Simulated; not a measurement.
**What moves the field gradients of SiP₂?**

Cell of run 1: an entry of the Crystallography Open Database (COD).

Space group Pa-3 (No. 205); a = 5.6820 Å.

```
site  Wyckoff  site symmetry       x       y       z
  Si       4a           .-3.  0.0000  0.0000  0.0000
   P       8c            .3.  0.3800  0.3800  0.3800
```

One atom of each set is listed.

Relaxed positions (PBE, cell held):

Si (0.0000, 0.0000, 0.0000)
P (0.3902, 0.3902, 0.3902)

All runs are DFT with the program (plane waves and PAW, scalar-relativistic unless spin–orbit coupling is named, Γ-centred meshes, Fermi–Dirac smearing where given) in this cell.

Run 1: PBE, atoms as given; 420 eV, 6×6×6 k-points, smearing 0.05 eV.
Run 2: PBE, atoms relaxed; 420 eV, 6×6×6 k-points, smearing 0.05 eV.
Run 3: r2SCAN, at the relaxed atoms; 500 eV, 6×6×6 k-points, smearing 0.05 eV.

```json
{"run": "1", "Si V_zz (η)": "0.018 (0.00)", "P V_zz (η)": "7.27 (0.00)"}
{"run": "2", "Si V_zz (η)": "?", "P V_zz (η)": "?"}
{"run": "3", "Si V_zz (η)": "-0.10 (0.00)", "P V_zz (η)": "5.41 (0.00)"}
```

V_zz in 10²¹ V/m².

Question: Estimate the row of run 2.

Answer: Si: -0.054 (0.00); P: 4.98 (0.00). It lies nearest to run 3, from whose tensors on these sites it differs by 0.43 at most (largest principal value of the difference, on P). Taken one at a time, the positions of the atoms (as given or relaxed) move the tensors on these sites by up to 2.29 (largest principal value of the change, on P), the functional (r2SCAN with its higher cutoff) by 0.43 (P).

In runs 1, 2, 3 there is no gap above 0.1 eV, so the gradients can move by 10 % or more with the k-mesh. In run 1 the atoms aren't at the calculated equilibrium (largest force 1.5 eV/Å).

Run times: 3 timed runs behind this (inputs of 12 atoms) took 15 to 46 s of wall time each, on one thread of Intel Xeon Platinum 8488C (Sapphire Rapids). Launch command: `dft run input.yaml --threads 1 --pin off --max-ram 2560MiB --backend cpu --events-out ev --progress --plain --runs-dir out`. The hosts were shared, and the program was a development build.
